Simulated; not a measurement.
# MgF2: the band gap up the ladder of functionals

The task here is to estimate one member of a computed series from the others.

Program: an electronic-structure code. PAW datasets, plane waves. No spin polarisation and no zero-point or thermal motion.

## The cell

The cell was relaxed beforehand with r2SCAN.

The symmetry is P4_2/mnm (No. 136, tetragonal); conventional cell a = 4.622 Å, c = 3.046 Å, 10.85 Å³ an atom. Mg has 6 F at 1.98–1.99 Å; F has 3 Mg at 1.98–1.99 Å.

Structure file:

Space group P4_2/mnm (No. 136). a = 4.622 Å, b = 4.622 Å, c = 3.046 Å, α = 90.00°, β = 90.00°, γ = 90.00°
| atom | site | symmetry | x | y | z |
| --- | --- | --- | --- | --- | --- |
| Mg | 2a | m.mm | 0.5000 | 0.5000 | 0.5000 |
| F | 4f | m.2m | 0.8030 | 0.1970 | 0.5000 |

The first run:

Contents of input.yaml:

```yaml
crystal:
  lattice:
    - [4.6218997748, 0.0, 0.0]
    - [0.0, 4.6220926138, 0.0]
    - [0.0, 0.0, 3.0461460138]
  atoms:
    - { symbol: Mg, position: [0.5, 0.5, 0.5] }
    - { symbol: Mg, position: [0.0, 0.0, 0.0] }
    - { symbol: F, position: [0.802911421, 0.1970073641, 0.5] }
    - { symbol: F, position: [0.197088579, 0.8029926359, 0.5] }
    - { symbol: F, position: [0.302911421, 0.3029926359, 0.0] }
    - { symbol: F, position: [0.697088579, 0.6970073641, 0.0] }
kpoints:
  mp_grid: { grid: [6, 6, 8] }
  band_path:
    path:
      - [[0.0, 0.0, 0.0], [0.0, 0.5000104305051, 0.0], [0.4999895694949, 0.5000104305051, 0.0], [0.0, 0.0, 0.0], [0.0, 0.0, 0.5], [0.0, 0.5000104305051, 0.5], [0.4999895694949, 0.5000104305051, 0.5], [0.0, 0.0, 0.5]]
      - [[0.0, 0.5000104305051, 0.0], [0.0, 0.5000104305051, 0.5]]
      - [[0.4999895694949, 0.5000104305051, 0.0], [0.4999895694949, 0.5000104305051, 0.5]]
    npoints: 10
hamiltonian:
  xc: pbe
scf:
  occupations: { method: fermi_dirac, width: 0.02 }
  n_extra_bands: 5
output:
  forces: true
  stress: true
  eigenvalues: true
```

Launch:

```sh
$ dft run input.yaml --threads 4 --pin off --max-ram 5529MiB --backend cpu --events-out ev --progress --plain --runs-dir out
```

Among the steps run: PBE bands along the symmetry lines; Single point with r2SCAN; Single point with HSE06; PBE0; LDA; Single point with DDH-PBE0; r2SCANh at the same geometry.

One of the session's tables, all rows but one given; the rest of the session is left out.

```
   level  gap (eV)
     PBE      7.16
  r2SCAN      8.07
   HSE06         ?
    PBE0     10.24
     LDA      6.81
DDH-PBE0     13.33
 r2SCANh      9.16
```

Estimate the missing values for HSE06.

The run gave: gap (eV): 9.47. In the column «gap (eV)» it lies between r2SCANh (9.16) and PBE0 (10.24).

Meshes: PBE 6×6×8, r2SCAN 6×6×8, HSE06 4×4×6, PBE0 4×4×6, LDA 6×6×8, DDH-PBE0 4×4×6, r2SCANh 4×4×6

The gap runs from 6.81 eV (LDA) to 13.33 eV (DDH-PBE0). PBE reaches 76 % of the HSE06 value, and r2SCAN 85 %. PBE0 lies 0.77 eV above HSE06, which differs from it by screening the long-range exchange.

Limits of these values: Warnings in the runs' records: stress exchange threshold loose, stress scf threshold loose.

Cost: 7 timed runs behind this (inputs of 6 atoms) took 2 to 44 s of wall time each (median 27 s), on 4 threads of Arm Neoverse V2. Of these: LDA single point, 2 s; PBE band structure, 2.6 s; r2SCAN single point, 4.7 s; PBE0 single point, 27 s; HSE06 single point, 27 s; r2SCANh single point, 44 s. Each time covers all that its run computed. The hosts were shared with other jobs. The program was a development build.
